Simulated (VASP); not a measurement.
Crystal: ThAs.

```
Th As
1.0
     0.00000    2.98600    2.98600
     2.98600    0.00000    2.98600
     2.98600    2.98600    0.00000
Th As
1 1
Cartesian
  0.0000 0.0000 0.0000
  2.9860 2.9860 2.9860
```

Base run:

```yaml
Program: VASP 6.6.1
Functional: RPBE
Potentials_or_basis: VASP PAW PBE potentials, release 64 (Th, As)
Cutoff: 520 eV
k_mesh: 8 × 8 × 8
Occupations: fermi-dirac, width 0.05 eV
Spin: no spin polarisation
```

Its results: pressure 3.9 GPa.

**Question.** After a change of settings the same cell gave: pressure -2.8 GPa. Which change was it?
A. functional from RPBE to LDA; potentials or basis from VASP PAW PBE potentials, release 64 (Th, As) to VASP PAW LDA potentials, release 64 (Th, As)
B. functional from RPBE to PW91
C. functional from RPBE to TPSS
D. functional from RPBE to r2SCAN

**Answer.** A.

Caveats: the PAW data sets were made with another functional, which shifts forces and pressure a little (some runs).

Runs at the PBE level aren't shown here.

Run times: 11 timed runs behind this (inputs of 2 atoms) took 36 s to 2.6 min of wall time each (median 40 s), on one MPI rank of Intel Xeon 6975P-C (Granite Rapids). The hosts were shared, so the times are rough.
